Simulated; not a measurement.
**Bi: the effect of target pressure**

Crystal: Bi.

```xyz
2
Lattice="2.2675 1.3091 3.9380 -2.2675 1.3091 3.9380 0.0000 -2.6183 3.9380" Properties=species:S:1:pos:R:3 pbc="T T T"
Bi    0.0000    0.0000    9.0495
Bi    0.0000    0.0000    2.7645
```

Alike in all runs:

| Item | Value |
| --- | --- |
| Program | unnamed code |
| Task | relaxation of cell and atoms |
| Functional | r2SCAN |
| Potentials or basis | built-in PAW |
| Cutoff | 500 eV (not typed: the program's choice for these potentials) |
| k mesh | 7 × 7 × 7 |
| Occupations | fermi-dirac, width 0.05 eV |
| Spin | no spin polarisation |

Each run relaxes the cell or the atoms first.

Problem. One run gave: relaxed volume 36.44 Å³/atom; gap on the mesh 0.15 eV. Which target pressure did it use?
A. 0 GPa
B. 5 GPa
C. 10 GPa
D. 20 GPa
E. 30 GPa

Solution. A.

| target pressure | relaxed volume (Å³/atom) | gap on the mesh (eV) |
| --- | --- | --- |
| 0 GPa | 36.44 | 0.15 |
| 2 GPa | 34.37 | 0.31 |
| 5 GPa | 32.39 | 0.45 |
| 10 GPa | 30.22 | 0.37 |
| 20 GPa | 27.45 | none |
| 30 GPa | 23.54 | none |

Caveats: the plane-wave basis is chosen anew once the cell has moved, so the energies of steps on either side of that aren't comparable; the PAW data sets come from PBE, with cores solved anew for the run's functional, which leaves a small shift of forces and pressure; odd divisions of the mesh miss points on the zone boundary, where band edges often lie, so the gap on the mesh can be too wide (some runs); spin-orbit coupling is left out, which as a rule narrows the gap of such compounds by several tenths of an eV (some runs); the volume moved by over 15 % (some runs); spin-orbit coupling is left out, which moves the levels of the heavy elements (some runs).

A k mesh can miss the band edges.

A gap of «none» marks a metal or a gap under the smearing width.

Runs at the PBE level aren't shown here.

Timing: 6 timed runs behind this (r2SCAN cell relaxation; inputs of 2 atoms) took 24 s to 1.8 min of wall time each (median 38 s), on 2 threads of Arm Neoverse V2. Launch command: `dft run input.yaml --threads 2 --pin off --max-ram 5632MiB --backend cpu --events-out ev --progress --plain --runs-dir out`. The hosts were shared, so the times are rough. The program was a development build.
